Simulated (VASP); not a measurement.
A run of VASP 6.6.1 is set up as follows.

File INCAR:

```
SYSTEM = ZnCdS2
PREC = Accurate
ENCUT = 520
EDIFF = 1E-6
ISMEAR = 0
SIGMA = 0.02
LREAL = .FALSE.
LASPH = .TRUE.
NELM = 100
ALGO = Fast
ISIF = 2
LWAVE = .FALSE.
LCHARG = .FALSE.
GGA = PS
NBANDS = 26
```

File KPOINTS:

```
regular mesh
0
G
  8 8 6
  0 0 0
```

File POSCAR:

```
ZnCdS2
1.0
    3.9348592835      0.0000000000      0.0000000000
    0.0000000000      3.9348592835      0.0000000000
    0.0000000000      0.0000000000      5.3477746303
Zn Cd S
1 1 2
Direct
    0.0000000000      0.0000000000      0.5000000000
    0.5000000000      0.5000000000      0.0000000000
    0.5000000000      0.0000000000      0.2146013624
    0.0000000000      0.5000000000      0.7853986376
```

Potentials or basis: VASP PAW PBE potentials, release 64 (Zn, Cd, S).

The run is started by

```console
$ cat potpaw_PBE.64/Zn/POTCAR potpaw_PBE.64/Cd/POTCAR potpaw_PBE.64/S/POTCAR > POTCAR
$ mpirun -np 1 vasp_std > vasp.out
```

(1) Predict the pressure.

(2) Predict the largest force.

(3) Estimate the band gap on the k mesh.

Results:

(1) 10.9 GPa.

(2) 4.169 eV/Å.

(3) 1.27 eV, direct.

Caveat: the PAW data sets were made with another functional, which shifts forces and pressure a little.

Run time: the PBEsol single point behind this (4 atoms in its input) took 55 s on one MPI rank of Intel Xeon 6975P-C (Granite Rapids). The host was shared with other jobs, which can slow a run.
